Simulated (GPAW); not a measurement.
Runs of GPAW 26.7.0 on TaC. The structure is cubic, space group Fm-3m (No. 225). The conventional cell has a = 4.446 Å, b = 4.446 Å, c = 4.446 Å, α = 90.00°, β = 90.00°, γ = 90.00°. Around Ta (site symmetry m-3m) lie 6 C at 2.22 Å. Around C (site symmetry m-3m) lie 6 Ta at 2.22 Å. 

```csv
task,level,potentials or basis,spin,k mesh,cutoff (eV),ranks,maxiter,band path,band points,spin axis theta (degrees),mesh quality,gap on the mesh (eV),pressure (GPa),V0 of scaled cells (Å³/atom),B0 (GPa)
single point,HSE06,"GPAW PAW data sets (gpaw-data 1.2.1), pw",off,4 × 4 × 4,600,4,60,-,-,-,coarse,none,-,-,-
single point,B3LYP,"GPAW PAW data sets (gpaw-data 1.2.1), pw",off,4 × 4 × 4,600,-,60,-,-,-,coarse,none,-,-,-
band structure,WC,"PAW data sets generated in the run's folder for this functional, pw","SOC, no magnetisation",8 × 8 × 8,800,-,150,"GXWKGLUWLK,UX",100,0,not flagged,-,(b),-,-
equation of state,PBEsol+D4,"PAW data sets generated in the run's folder for this functional, pw",off,8 × 8 × 8,800,-,150,-,-,-,not flagged,-,-,10.88,(a)
equation of state,LDA,"PAW data sets generated in the run's folder for this functional, pw",off,8 × 8 × 8,800,-,150,-,-,-,not flagged,-,-,10.73,358
single point,PBE0,"GPAW PAW data sets (gpaw-data 1.2.1), pw",off,4 × 4 × 4,600,4,60,-,-,-,coarse,none,-,-,-
band structure,BP86,"PAW data sets generated in the run's folder for this functional, pw","SOC, no magnetisation",8 × 8 × 8,800,-,150,"GXWKGLUWLK,UX",60,0,not flagged,-,7.8,-,-
```

Alike in all rows: cell as given; smearing fermi-dirac 0.05 eV.

Problem. Estimate the missing entries.

Solution. (a) 349; (b) 0.1.

Caveats: some runs use coarse meshes; exact exchange converges slowly with the k mesh, and this mesh is small (some runs); the PAW data sets were made with another functional, which shifts forces and pressure a little (some runs); spin-orbit coupling was added after a scalar SCF, so levels and gaps hold it while energy, forces, pressure and moments don't (some runs); this program's spin-orbit splittings come out too wide for heavy elements (some runs).

A k mesh can miss the band edges, and rows without SOC leave out spin-orbit coupling on Ta.

A gap of «none» marks a metal or a gap under the smearing width.

Runs at the PBE level aren't shown here.

Wall time of the runs with 2 atoms in the input: BP86 band structure, 36 s on one thread; WC band structure, 47 s on one thread; LDA equation of state, 1.7 min on one thread; PBEsol+D4 equation of state, 2 min on one thread; PBE0 single point, 6 min on 4 MPI ranks; HSE06 single point, 7.7 min on 4 MPI ranks; B3LYP single point, 31 min on one thread. They ran on Arm Neoverse V1 or Arm Neoverse V2. This isn't a like-for-like benchmark. The hosts were shared with other jobs, which can slow a run.
